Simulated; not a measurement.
**LiTi₂P₃O₁₂ — quadrupolar parameters**

The cell is a Materials Project structure (computed, not necessarily an observed phase).

Space group R-3c:H (No. 167); a = 8.6227, c = 21.0816 Å, γ = 120.00°.

```
site  Wyckoff  site symmetry       x       y       z
  Li       6b            -3.  0.0000  0.0000  0.0000
  Ti      12c             3.  0.0000  0.0000  0.1415
   P      18e             .2  0.9572  0.6239  0.5833
 O13      36f              1  0.8117  0.9973  0.1903
 O14      36f              1  0.8354  0.0239  0.5804
```

One atom of each set is listed; the run and its k-mesh use a cell of 36 atoms with edges of 8.61, 8.61, 8.61 Å.

Level of theory: DFT, r2SCAN, plane waves and PAW, scalar-relativistic, 500 eV cutoff, Γ-centred 3×3×3 k-points, Fermi–Dirac smearing 0.02 eV.

Conventions: |V_zz| ≥ |V_yy| ≥ |V_xx|, η = (V_xx − V_yy)/V_zz, C_Q = eQV_zz/h.

⁶Li: I = 1, Q = -0.8080 mb; ⁴⁹Ti: I = 7/2, Q = 247.0 mb; 17O: I = 5/2, Q = -25.58 mb. Quadrupole moments are those of Pyykkö's year-2017 table.

| site | atoms | first shell | V_zz (10²¹ V/m²) | η | C_Q (MHz) |
| --- | --- | --- | --- | --- | --- |
| Li | 2 | 6 O at 2.29 Å | -0.007 | 0.00 | 0.000 |
| Ti | 4 | 6 O at 1.91–2.00 Å | 0.050 | 0.00 | 0.298 |
| P | 6 | 4 O at 1.54 Å | 1.28 | 0.10 | – |
| O13 | 12 | 1 P at 1.54 Å, 1 Ti at 1.91 Å, angle 158° | 10.03 | 0.06 | -6.21 |
| O14 | 12 | 1 P at 1.54 Å, 1 Ti at 2.00 Å; also 1 Li at 2.29 Å | 9.76 | 0.35 | -6.04 |

An axis of threefold or higher order runs through Li and Ti, so V_zz lies along it and η is zero. At O13 and O14 V_zz points along the shorter of its two bonds, to P (within 6°) in each case.

P has no stable isotope with a ground-state quadrupole moment in the table, so no C_Q is given.

At this cell the principal stresses reach 5 GPa in size with r2SCAN, which can matter for small gradients. The largest force is 0.4 eV/Å, so the atoms aren't at the calculated equilibrium and relaxing them would move these values.

A run of the calculation behind this (36 atoms in its input) took 60 s of wall time on one thread of Intel Xeon 6975P-C (Granite Rapids). Launch command: `dft run input.yaml --threads 1 --pin off --max-ram 2560MiB --backend cpu --events-out ev --progress --plain --runs-dir out`. The host was shared, and the program was a development build.
